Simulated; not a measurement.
# InSb: the cost of one run

Program: an electronic-structure code. Level of theory: DFT PBEsol, scalar-relativistic, plane waves, PAW. These are calculated values, not measurements.

**1. The starting structure**

Symmetry: Pmm2, No. 25, orthorhombic system. The conventional cell has a = 3.041 Å, b = 6.147 Å, c = 3.139 Å, α = 90.00°, β = 90.00°, γ = 90.00°. In (site symmetry mm2) has 4 In at 3.04 to 3.14 Å and 2 Sb at 3.18 Å as nearest neighbours. Around Sb (site symmetry mm2) lie 4 Sb at 3.04 to 3.14 Å and 2 In at 3.18 Å.

Structure file:

```
In Sb
1.0
     3.04146    0.00000    0.00000
     0.00000    6.14685    0.00000
     0.00000    0.00000    3.13942
In Sb
1 1
Direct
  0.00000 0.00000 0.99752
  0.00000 0.50000 0.25248
```

The structure comes from the Materials Project (structure only).

**2. A change within the space group**

What differs from the listed cell: strain xx, yy, zz, yz, xz, xy = +0.0, +7.7, -2.6, +0.0, +0.0, +0.0 %; atoms moved by 0.15 Å root mean square, at most 0.15 Å.

input.yaml

```yaml
crystal:
  lattice:
    - [3.0418583902, 0.0, 0.0]
    - [0.0, 6.619173954, 0.0]
    - [0.0, 0.0, 3.0563480262]
  atoms:
    - { symbol: In, position: [0.0, 0.0, 1.0453025718] }
    - { symbol: Sb, position: [0.0, 0.5, 0.2046974282] }
basis:
  ecutwfc: 420
kpoints:
  mp_grid: { grid: [14, 8, 14] }
hamiltonian:
  xc: pbesol
scf:
  occupations: { method: gaussian, width: 0.1 }
output:
  forces: true
  stress: true
  eigenvalues: true
```

On the command line:

```bash
$ dft run input.yaml --threads 1 --pin off --max-ram 1331MiB --backend cpu --events-out ev --progress --plain --runs-dir out
```

**Question.** How long does this run take on 1 thread of an Arm CPU, shared host, and how much memory does it need?

About 39 s, with a peak of 0.62 GiB.
